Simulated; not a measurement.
# NbN: stress in a strained cell

NbN is deformed so: equal xy, yz and zx engineering shear strains of +1 %. What stress and forces result, by LAPW, PAW and all-electron datasets made for the crystal?

Method: DFT LDA, scalar-relativistic.

## 1. The system as given

The structure is hexagonal, space group P6_3/mmc (No. 194). The conventional cell has a = 2.967 Å, b = 2.967 Å, c = 5.538 Å, α = 90.00°, β = 90.00°, γ = 120.00°. Nb (site symmetry -6m2) is surrounded by 6 N at 2.20 Å. Around N (site symmetry -3m) lie 6 Nb at 2.20 Å.

As a file:

```cif
data_structure
_symmetry_space_group_name_H-M 'P6_3/mmc'
_symmetry_Int_Tables_number 194
_cell_length_a 2.9670
_cell_length_b 2.9670
_cell_length_c 5.5380
_cell_angle_alpha 90.000
_cell_angle_beta 90.000
_cell_angle_gamma 120.000
_cell_volume 42.22
loop_
_atom_site_label
_atom_site_type_symbol
_atom_site_symmetry_multiplicity
_atom_site_Wyckoff_symbol
_atom_site_fract_x
_atom_site_fract_y
_atom_site_fract_z
_atom_site_occupancy
Nb1 Nb 2 c 0.33333 0.66667 0.25000 1
N1 N 2 a 0.00000 0.00000 0.00000 1
```

The file gives the conventional cell by its symmetry; the runs use the cell typed in the input.

Atoms are numbered in the order of the input: Nb1, Nb2, N3, N4.

## 2. The deformed structure

Space group P6_3/mmc before, P-1 after.

## 3. LAPW, all electrons

The input, input.yaml:

```yaml
crystal:
  lattice:
    - [2.9670011375, 0.0148350057, 0.0148350057]
    - [-1.470653077, 2.5620808553, 0.005429989]
    - [0.02769, 0.02769, 5.538]
  atoms:
    - { symbol: Nb, position: [0.3333333333, 0.6666666667, 0.25] }
    - { symbol: Nb, position: [0.6666666667, 0.3333333333, 0.75] }
    - { symbol: "N", position: [0.0, 0.0, 0.0] }
    - { symbol: "N", position: [0.0, 0.0, 0.5] }
kpoints:
  mp_grid: { grid: [13, 13, 6] }
  band_path:
    path:
      - [0.0, 0.0, 0.0]
      - [0.0, -0.5, 0.0]
      - [0.0, 0.0, 0.5]
      - [0.0, 0.0, 0.0]
      - [-0.5, 0.0, 0.0]
      - [-0.5, 0.5, -0.5]
      - [0.0, 0.0, 0.0]
      - [-0.5, 0.0, -0.5]
      - [-0.5, 0.5, 0.0]
    npoints: 5
scf:
  occupations: { method: fermi_dirac, width: 0.03 }
hamiltonian:
  xc: lda
  pseudopotentials: { kind: all_electron, lapw: { basis_error: 0.0005 } }
output:
  forces: true
  stress: true
  eigenvalues: true
```

Launch:

```sh
> dft run input.yaml --threads 1 --pin off --max-ram 4096MiB --backend cpu --events-out ev --progress --plain --runs-dir out
```

The log of the run, shortened:

```text
LAPW: plane waves up to 9.444 Å⁻¹, error target 5.0e-4 eV per atom; small_component_spin mean_spin; N in spheres of 0.999 Å, 7 of its electrons in bands, Dirac shells []; Nb in spheres of 1.192 Å, 31 of its electrons in bands, Dirac shells []
[...]
Pseudopotentials: kind: all_electron
Pseudopotential: Nb, LAPW, valence charge 31, Koelling and Harmon's equation, gaussian nucleus
Pseudopotential: N, LAPW, valence charge 7, Koelling and Harmon's equation, gaussian nucleus
Functional definition: SPW92
[...]
Crystal: 4 atoms, lattice volume = 42.217 Å³
Basis set: ecut = 339.78971283138014 eV, 629 PW (Γ), exchange–correlation at level 2
Bands: 46, of which v1, the nominal top of the filled ones, is band 38 counted from 1 (37 counted from 0)
Symmetry: 2 space group operations
Space group: P-1 (ITA 2), of the structure as read, at distance tolerance 3.5e-5 Å
k-points: 508 of 1014
[...]
SCF iter   1: F=—  HF=-210644.135156 eV  |F-HF|=—  |Δ(HF+E_count)|=         —  Δρ=1.61e-1  dr2=1.32e1  ethr=1.73e-2  ⟨swp⟩=2.0  Hψ=154698  notcnv=0
[...]
the basis was enlarged: its passes take 583.4 KiB over the memory plan, 1 of 1 planned eigensolver slots
[...]
SCF iter  10: F=-210637.892884 eV  HF=-210637.892884 eV  |F-HF|=3.44e-8  |Δ(HF+E_count)|=   6.25e-7  Δρ=1.32e-5  dr2=6.73e-8  ethr=2.12e-9  ⟨swp⟩=2.0  Hψ=71175  notcnv=0
[...]
NSCF: frozen V_eff on 41 k-points
SCF converged after 10 iterations
Free energy (F): -210637.892884 eV
[...]
E sigma→0 (E₀):  -210637.891702 eV
Entropy (-TS):   -0.002364 eV (-0.591 meV/atom)
Fermi energy:    21.911206 eV
[...]
--- Forces (eV/Å), atoms counted from 1 ---
  atom   1  Nb     0.02201476    -0.00212177    -0.00433480
  atom   2  Nb    -0.02201476     0.00212177     0.00433480
  atom   3  N      0.00000000     0.00000000     0.00000000
  atom   4  N      0.00000000     0.00000000     0.00000000
[...]
--- Stress (GPa, compression-positive) ---
       -8.929591      -1.949134      -1.923902
       -1.949134      -8.892800      -1.924059
       -1.923902      -1.924059     -10.212507
  P = ⅓ Tr σ = -9.3450 GPa (-93.450 kbar)
--- Band table (eV; the first three rows and the last of 508) ---
[...]
```

It took 7.6 min on 1 thread of Arm Neoverse V2, shared host; peak memory 2.9 GiB.

Result: pressure -9.34 GPa; no gap; largest force 0.023 eV/Å.

## 4. Frozen-core PAW

The input, input.yaml:

```yaml
crystal:
  lattice:
    - [2.9670011375, 0.0148350057, 0.0148350057]
    - [-1.470653077, 2.5620808553, 0.005429989]
    - [0.02769, 0.02769, 5.538]
  atoms:
    - { symbol: Nb, position: [0.3333333333, 0.6666666667, 0.25] }
    - { symbol: Nb, position: [0.6666666667, 0.3333333333, 0.75] }
    - { symbol: "N", position: [0.0, 0.0, 0.0] }
    - { symbol: "N", position: [0.0, 0.0, 0.5] }
kpoints:
  mp_grid: { grid: [13, 13, 6] }
scf:
  occupations: { method: fermi_dirac, width: 0.03 }
hamiltonian:
  xc: lda
  pseudopotentials: { kind: paw }
output:
  forces: true
  stress: true
  eigenvalues: true
  efg: { contact_densities: true }
  write_density: true
  write_potential: true
  elf: true
  volumetric_format: npy
```

Launch:

```sh
> dft run input.yaml --threads 1 --pin off --max-ram 4096MiB --backend cpu --events-out ev --progress --plain --runs-dir out
```

The log of the run:

```text
Nb: output.efg is read without spin–orbit coupling, which moves field gradients at and beside such atoms by some per cent and up to a factor of two; PAW files take it under magnetization.noncollinear and magnetization.spin_orbit
Engine: dft
Pseudopotentials: kind: paw
Pseudopotential: Nb, paw, valence charge 13, recommended cutoff 420 eV (normal)
Pseudopotential: N, paw, valence charge 5, recommended cutoff 420 eV (normal)
[... 1 set-up line as earlier in the session ...]
  exchange = slater_x
  correlation = pw_c
Crystal: 4 atoms, lattice volume = 42.217 Å³
Basis set: ecut = 420 eV, 815 PW (Γ)
Bands: 22, of which v1, the nominal top of the filled ones, is band 18 counted from 1 (17 counted from 0)
[... 2 set-up lines as earlier in the session ...]
k-points: 508 of 1014
Non-local potential: Nb, projectors of the file, l = 0: 3, l = 1: 2, l = 2: 2, l = 3: 1
Non-local potential: N, projectors of the file, l = 0: 2, l = 1: 2, l = 2: 1
PAW form: soft (Blöchl's): semilocal exchange-correlation on the pseudo side does not see the compensation charge
PAW frozen core: Nb, regenerated for the run's functional, and the local potential with it (the file was generated under x = pbe(κ = 0.804, μ = 0.2195149727645171), c = pbe(β = 0.06672455060314922))
PAW frozen core: N, regenerated for the run's functional, and the local potential with it (the file was generated under x = pbe(κ = 0.804, μ = 0.2195149727645171), c = pbe(β = 0.06672455060314922))
PAW one-centre angular grid: Nb, 590 points (default); XC on 64 Gauss nodes
PAW one-centre angular grid: N, 110 points (default); XC on 64 Gauss nodes
Initial density: superposition of atomic densities (neutral atoms: chi_scale 0, normalization atom), corrected by the library's trained network
Initial wavefunctions: pseudopotential atomic-orbital guess
Functional: x = slater, c = lda
SCF iter   1: F=—  HF=-9638.413596 eV  |F-HF|=—  |Δ(HF+E_count)|=         —  Δρ=1.49e-2  dr2=6.97e-2  ethr=1.77e-3  ⟨swp⟩=6.0  Hψ=51879  notcnv=0
preconditioner: auto → Kerker (q_TF=auto, 2.657 Å⁻¹)  [metal: Δε(μ)=0.004 eV  Ē_g=9.013 eV  σ=0.030 eV  W_gap=0.04  n_scr=10 (ndim 8)  ℏωp=25.6 eV  f_vac=0.000  D(μ)=0.77/eV (n_scr^D=2)]
SCF iter   2: F=—  HF=-9638.399959 eV  |F-HF|=—  |Δ(HF+E_count)|=   1.36e-2  Δρ=7.15e-3  dr2=9.21e-3  ethr=1.93e-4  ⟨swp⟩=2.0  Hψ=17212  notcnv=0
SCF iter   3: F=—  HF=-9638.398209 eV  |F-HF|=—  |Δ(HF+E_count)|=   1.75e-3  Δρ=2.92e-3  dr2=2.45e-3  ethr=2.56e-5  ⟨swp⟩=1.0  Hψ=11176  notcnv=0
SCF iter   4: F=—  HF=-9638.397555 eV  |F-HF|=—  |Δ(HF+E_count)|=   6.54e-4  Δρ=5.00e-4  dr2=8.01e-5  ethr=6.81e-6  ⟨swp⟩=2.0  Hψ=14739  notcnv=0
SCF iter   5: F=—  HF=-9638.397535 eV  |F-HF|=—  |Δ(HF+E_count)|=   2.07e-5  Δρ=1.09e-4  dr2=4.16e-6  ethr=2.23e-7  ⟨swp⟩=2.0  Hψ=16105  notcnv=0
SCF iter   6: F=-9638.397534 eV  HF=-9638.397534 eV  |F-HF|=3.37e-8  |Δ(HF+E_count)|=   5.88e-7  Δρ=1.46e-5  dr2=6.95e-8  ethr=2.78e-10  ⟨swp⟩=7.2  Hψ=74920  notcnv=0
SCF 1 converged in 6 iterations: F = -9638.397534 eV  dr2 = 6.95e-8
SCF converged after 6 iterations
Free energy (F): -9638.397534 eV
Harris-Foulkes:  -9638.397534 eV  (|F-HF|=3.37e-8)
Internal energy: -9638.395193 eV  (E = F + TS)
E sigma→0 (E₀):  -9638.396364 eV
Entropy (-TS):   -0.002341 eV (-0.585 meV/atom)
Fermi energy:    20.018216 eV
--- Per-component energies (eV) ---
  E_band       = -26.760275
  E_kinetic    = 1056.874690
  E_local      = -1450.962183  (includes V_loc(G=0)·N_el)
  E_nonlocal   = 338.373056
  E_hartree    = 435.314921
  E_xc         = -471.091675
  E_vxc        = -581.608863  (∫ρ·V_xc dr)
  E_paw        = -6165.110307  (= ΣΔE_a)
  E_vpaw       = -260.065308  (= ΣTr[D̂ρ^β])
  E_aug_tail   = 0.000199  (compensation charges beyond the density's cutoff)
  E_ewald      = -3382.805371
  E_core_change = 1.011477  (= ΣΔE_core)
  E_smearing   = -0.002341  (= −TS)
  E_closure    = 0.000000  (closes the sum)
  Σ components = -9638.397534   (vs F -9638.397534, Δ=0.00e0)
--- Forces (eV/Å), atoms counted from 1 ---
  atom   1  Nb     0.02175680    -0.00211391    -0.00419919
  atom   2  Nb    -0.02175680     0.00211391     0.00419919
  atom   3  N      0.00000000     0.00000000     0.00000000
  atom   4  N      0.00000000     0.00000000     0.00000000
  max |Σ_I F_I| component: 0.00e0 eV/Å
--- Stress (GPa, compression-positive) ---
       -8.998808      -1.949689      -1.925972
       -1.949689      -8.962233      -1.925909
       -1.925971      -1.925909     -10.215884
  P = ⅓ Tr σ = -9.3923 GPa (-93.923 kbar)
--- PAW observables at the nuclei: V_zz in 10²¹ V/m², potentials from the cell's mean, atoms counted from 1 ---
  atom   1  Nb V_zz =    +4.339386   η = 0.1383   by run symmetry: allowed
            electrostatic potential = -6145.885832 V   contact ρ = 538565.905860 e/Å³
  atom   2  Nb V_zz =    +4.339386   η = 0.1383   by run symmetry: allowed
            electrostatic potential = -6145.885832 V   contact ρ = 538565.905860 e/Å³
  atom   3  N  V_zz =    -0.808547   η = 0.1587   by run symmetry: allowed
            electrostatic potential = -525.962996 V   contact ρ = 1390.473191 e/Å³
  atom   4  N  V_zz =    -0.819358   η = 0.3785   by run symmetry: allowed
            electrostatic potential = -525.964509 V   contact ρ = 1390.474113 e/Å³
--- Band table (eV; the first three rows and the last of 508) ---
  k-point 0: bands = ["-35.8700", "-35.7877", "-12.6640", "-11.8228", "-11.4596", "-11.4388", "-11.4210", "-11.4006", "2.7641", "5.3606", "11.1729", "14.7302", "14.8444", "15.8735", "15.9131", "17.1016", "17.2483", "18.8408", "19.0210", "20.2583", "20.3181", "20.6640"]
  k-point 1: bands = ["-35.8645", "-35.7932", "-12.6114", "-11.8834", "-11.4571", "-11.4364", "-11.4234", "-11.4031", "2.9095", "5.1326", "11.4753", "14.7595", "14.8710", "15.7061", "15.7589", "15.9041", "18.3115", "19.1517", "19.3178", "20.4121", "20.4738", "20.6216"]
  k-point 2: bands = ["-35.8496", "-35.8084", "-12.4653", "-12.0456", "-11.4503", "-11.4320", "-11.4279", "-11.4098", "3.3183", "4.5759", "12.2667", "14.5980", "14.8627", "14.9655", "15.3713", "15.4459", "19.2520", "19.8681", "20.0118", "20.4228", "20.7383", "20.8092"]
  k-point 507: bands = ["-35.6998", "-35.6739", "-12.5540", "-12.4095", "-12.1109", "-11.8709", "-11.7413", "-11.6262", "4.3877", "4.6402", "11.8347", "12.9243", "13.3851", "13.9986", "15.3857", "15.8846", "17.2016", "19.9466", "21.9938", "22.0800", "22.7183", "23.0584"]
```

Wall time 34 s (1 thread of Arm Neoverse V2, shared host); peak memory 0.6 GiB.

Read from it: pressure -9.39 GPa; no gap; largest force 0.022 eV/Å; Vzz Nb1 4.34 (η = 0.14), N3 -0.81 (η = 0.16), N4 -0.82 (η = 0.38) (10²¹ V/m²).

Density in a lattice plane of the grid's cell (edges 2.97 and 5.54 Å, at 0.000 of the third edge), which holds N.

Values in e/Å³, 12 rows by 6 columns:
```
2.56 1.33 0.38 0.24 0.38 1.30
0.58 0.46 0.46 0.65 0.47 0.45
0.24 0.28 0.67 1.25 0.70 0.29
0.58 0.44 0.44 0.63 0.47 0.46
2.56 1.29 0.37 0.24 0.38 1.33
3.52 2.28 0.43 0.20 0.43 2.28
2.56 1.33 0.38 0.24 0.37 1.29
0.58 0.46 0.47 0.63 0.44 0.44
0.24 0.29 0.70 1.25 0.67 0.28
0.58 0.45 0.47 0.65 0.46 0.46
2.56 1.30 0.38 0.24 0.38 1.33
3.52 2.29 0.44 0.20 0.44 2.29
```
Columns run along the first of these edges and rows up along the second, over one cell in 6 and 12 even steps from the bottom left corner. Atoms in the plane (fractional): N at (0.00, 0.00), N at (0.00, 0.50).

ELF in the same plane.

Ten even steps from ' ' (0.00) to '@' (0.79):
```
==##@@@@++::..::++@@@@##
@@@@@@**--......::**@@@@
%%%%**--..::::::..--**%%
==--::::--==++++--::::--
......::==**##**==::....
==--::::--==++==--::::--
%%%%**--..::::::..--**%%
@@@@@@**--......--**@@@@
==##@@@@++::..::++@@@@##
  --%%@@##--..--##@@%%--
==##@@@@++::..::++@@@@##
@@@@@@**--......--**@@@@
%%%%**--..::::::..--**%%
==--::::--==++==--::::--
......::==**##**==::....
==--::::--++++==--::::--
%%%%**--..::::::..--**%%
@@@@@@**::......--**@@@@
==##@@@@++::..::++@@@@##
  --%%@@##--..--##@@%%--
```
Columns run along the first of these edges and rows up along the second, over one cell in 12 and 20 even steps from the bottom left corner. Atoms in the plane (fractional): N at (0.00, 0.00), N at (0.00, 0.50).

Both are smooth fields of the valence electrons: close to the nuclei they are not physical.

Outside the cores ELF peaks at 0.81 in the shell around N, 0.7 Å from N; 0.67 between the atoms, 1.7 Å from Nb.

## 5. All-electron PAW on datasets made for the crystal

Changes to input.yaml since step 4:

```diff
@@ -16,3 +16,3 @@
   xc: lda
-  pseudopotentials: { kind: paw }
+  pseudopotentials: { kind: all_electron, datasets: crystal }
 output:
@@ -22,5 +22 @@
   efg: { contact_densities: true }
-  write_density: true
-  write_potential: true
-  elf: true
-  volumetric_format: npy
```

Launch:

```sh
> dft run input.yaml --threads 1 --pin off --max-ram 4096MiB --backend cpu --events-out ev --progress --plain --runs-dir out
```

The log of the run, shortened:

```text
[...]
band count auto-derived: 29 (N_el = 36.0; filled up to band 18; 22 by the electrons, moments and atoms)
Nb: output.efg is read without spin–orbit coupling, which moves field gradients at and beside such atoms by some per cent and up to a factor of two; PAW files take it under magnetization.noncollinear and magnetization.spin_orbit
[...]
[... 1 set-up line as earlier in the session ...]
Pseudopotential: Nb, paw, valence charge 13, recommended cutoff 360 eV (normal), Koelling and Harmon's equation, gaussian nucleus
Pseudopotential: N, paw, valence charge 5, recommended cutoff 360 eV (normal), Koelling and Harmon's equation, gaussian nucleus
[... 1 set-up line as earlier in the session ...]
[...]
Crystal: 4 atoms, lattice volume = 42.217 Å³
Basis set: ecut = 360 eV, 659 PW (Γ)
Bands: 29, of which v1, the nominal top of the filled ones, is band 18 counted from 1 (17 counted from 0)
[... 1 set-up line as earlier in the session ...]
[...]
--- Stress (GPa, compression-positive) ---
       -8.929136      -1.949048      -1.923816
       -1.949048      -8.892346      -1.923972
       -1.923816      -1.923972     -10.211612
  P = ⅓ Tr σ = -9.3444 GPa (-93.444 kbar)
--- PAW observables at the nuclei: V_zz in 10²¹ V/m², potentials from the cell's mean, atoms counted from 1 ---
  atom   1  Nb V_zz =    +4.431022   η = 0.1381   by run symmetry: allowed
            electrostatic potential = -6141.816051 V   contact ρ = 538614.769682 e/Å³
  atom   2  Nb V_zz =    +4.431022   η = 0.1381   by run symmetry: allowed
            electrostatic potential = -6141.816051 V   contact ρ = 538614.769682 e/Å³
  atom   3  N  V_zz =    -0.803138   η = 0.1601   by run symmetry: allowed
            electrostatic potential = -523.901841 V   contact ρ = 1390.728242 e/Å³
  atom   4  N  V_zz =    -0.814342   η = 0.3819   by run symmetry: allowed
            electrostatic potential = -523.902568 V   contact ρ = 1390.729768 e/Å³
--- Band table (eV; the first three rows and the last of 508) ---
[... band rows left out ...]
[...]
```

Wall time 2.5 min (1 thread of Arm Neoverse V2, shared host); peak memory 1.8 GiB.

Read from it: pressure -9.34 GPa; no gap; largest force 0.023 eV/Å; Vzz Nb1 4.43 (η = 0.14), N3 -0.80 (η = 0.16), N4 -0.81 (η = 0.38) (10²¹ V/m²).

## 6. Stress and forces compared

Stress (GPa, compression positive):

```csv
method,xx,yy,zz,yz,xz,xy
LAPW,-8.93,-8.89,-10.21,-1.92,-1.92,-1.95
PAW,-9.00,-8.96,-10.22,-1.93,-1.93,-1.95
crystal datasets,-8.93,-8.89,-10.21,-1.92,-1.92,-1.95
```

Forces (eV/Å):

```csv
atom,LAPW x,LAPW y,LAPW z,PAW x,PAW y,PAW z,crystal datasets x,crystal datasets y,crystal datasets z
Nb1,0.022,-0.002,-0.004,0.022,-0.002,-0.004,0.022,-0.002,-0.004
Nb2,-0.022,0.002,0.004,-0.022,0.002,0.004,-0.022,0.002,0.004
N3,0.000,0.000,0.000,0.000,0.000,0.000,0.000,0.000,0.000
N4,0.000,0.000,0.000,0.000,0.000,0.000,0.000,0.000,0.000
```

| method | pressure (GPa) | largest force (eV/Å) | Vzz Nb1 (10²¹ V/m²) | Vzz N3 (10²¹ V/m²) | Vzz N4 (10²¹ V/m²) | SCF cycles, by the record's count |
| --- | --- | --- | --- | --- | --- | --- |
| LAPW | -9.34 | 0.023 | – | – | – | 10 |
| PAW | -9.39 | 0.022 | 4.34 | -0.81 | -0.82 | 6 |
| crystal datasets | -9.34 | 0.023 | 4.43 | -0.80 | -0.81 | 9 |

## 7. Results

| quantity | value |
| --- | --- |
| pressure | LAPW -9.34, PAW -9.39, crystal datasets -9.34 GPa |
| largest shear or deviatoric stress (LAPW) | 1.95 GPa |

The largest part of the stress beyond the pressure is 1.95 GPa in size; the atoms are carried along and not relaxed. No run of the undeformed cell stands beside it, so pressure and stress hold what the given cell had before the change, as far as its symmetry allows. PAW: stress within 0.07 GPa of LAPW, forces within 1 meV/Å. Crystal datasets: stress within 0.01 GPa of LAPW, forces within 1 meV/Å.
